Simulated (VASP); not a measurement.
A calculation with VASP 6.6.1 of KNbO3 (ASE script, structure by space group and Wyckoff sites):

The input run.py:

```python
from ase.calculators.vasp import Vasp
from ase.dft.bandgap import bandgap
from ase.spacegroup import crystal

atoms = crystal(
    ['Nb', 'K', 'O', 'O'],
    basis=[[0.5, 0.5, 0.5], [0.0, 0.0, 0.018], [0.0, 0.5, 0.54], [0.5, 0.5, 0.044]],
    spacegroup=99,
    setting=1,
    cellpar=[3.996, 3.996, 4.063, 90.0, 90.0, 90.0],
    primitive_cell=True,
)
calc = Vasp(
    directory='calc',
    xc='pbe',
    pp='PBE',
    setups='materialsproject',
    prec='Accurate',
    encut=520,
    ediff=1e-06,
    ismear=0,
    sigma=0.1,
    lreal=False,
    lasph=True,
    nelm=100,
    algo='Normal',
    isif=2,
    lwave=False,
    lcharg=False,
    kpts=[7, 7, 7],
    gamma=True,
)
atoms.calc = calc

print('energy (eV):', atoms.get_potential_energy())
print('free energy (eV):', atoms.get_potential_energy(force_consistent=True))
print('forces (eV/A):')
print(atoms.get_forces())
print('stress (eV/A^3, Voigt):', atoms.get_stress())
print('Fermi level (eV):', calc.get_fermi_level())
gap, top, bottom = bandgap(calc)
print('band gap (eV):', gap, 'from (spin, k, band)', top, 'to', bottom)
```

Potentials or basis: VASP PAW PBE potentials, release 64 (Nb_pv, K_sv, O).

Command:

```sh
$ python run.py
```

Measurements of this composition are mostly on another form, of space group No. 38.

Write the same calculation in another form: native input, structure from a POSCAR.

As run:

File INCAR:

```
SYSTEM = KNbO3
ALGO = Normal
EDIFF = 1E-6
ENCUT = 520
GGA = PE
ISIF = 2
ISMEAR = 0
LASPH = .TRUE.
LCHARG = .FALSE.
LREAL = .FALSE.
LWAVE = .FALSE.
NELM = 60
PREC = Accurate
SIGMA = 0.1
```

Contents of KPOINTS:

```
k-points
0
G
  7 7 7
  0 0 0
```

Contents of POSCAR:

```
KNbO3
1.0
    3.9960000000      0.0000000000      0.0000000000
    0.0000000000      3.9960000000      0.0000000000
    0.0000000000      0.0000000000      4.0630000000
Nb K O
1 1 3
Cartesian
    1.9980000000      1.9980000000      2.0315000000
    0.0000000000      0.0000000000      0.0731340000
    0.0000000000      1.9980000000      2.1940200000
    1.9980000000      0.0000000000      2.1940200000
    1.9980000000      1.9980000000      0.1787720000
```

Potentials or basis: VASP PAW PBE potentials, release 64 (Nb_pv, K_sv, O).

Run with:

```console
$ cat potpaw_PBE.64/Nb_pv/POTCAR potpaw_PBE.64/K_sv/POTCAR potpaw_PBE.64/O/POTCAR > POTCAR
$ mpirun -np 1 vasp_std > vasp.out
```

Both were run:

|  | ASE script, structure by space group and Wyckoff sites | native input, structure from a POSCAR |
| --- | --- | --- |
| Pressure | 7.8 GPa | 7.8 GPa |
| Largest force | 0.599 eV/Å | 0.599 eV/Å |
| Band gap on the k mesh | 1.61 eV, indirect (least direct gap 2.30 eV) | 1.61 eV, indirect (least direct gap 2.30 eV) |

Keys that steer only the numerical path or the files written may differ.

Caveat: an odd mesh through Γ misses points on the zone boundary, where band edges often lie.

Run times: of two timed runs behind this (PBE single point; inputs of 5 atoms), the shorter needed 45 s of wall time and the longer 48 s, on one MPI rank of AMD EPYC 7R13 (Zen 3). The hosts were shared with other jobs, which can slow a run.
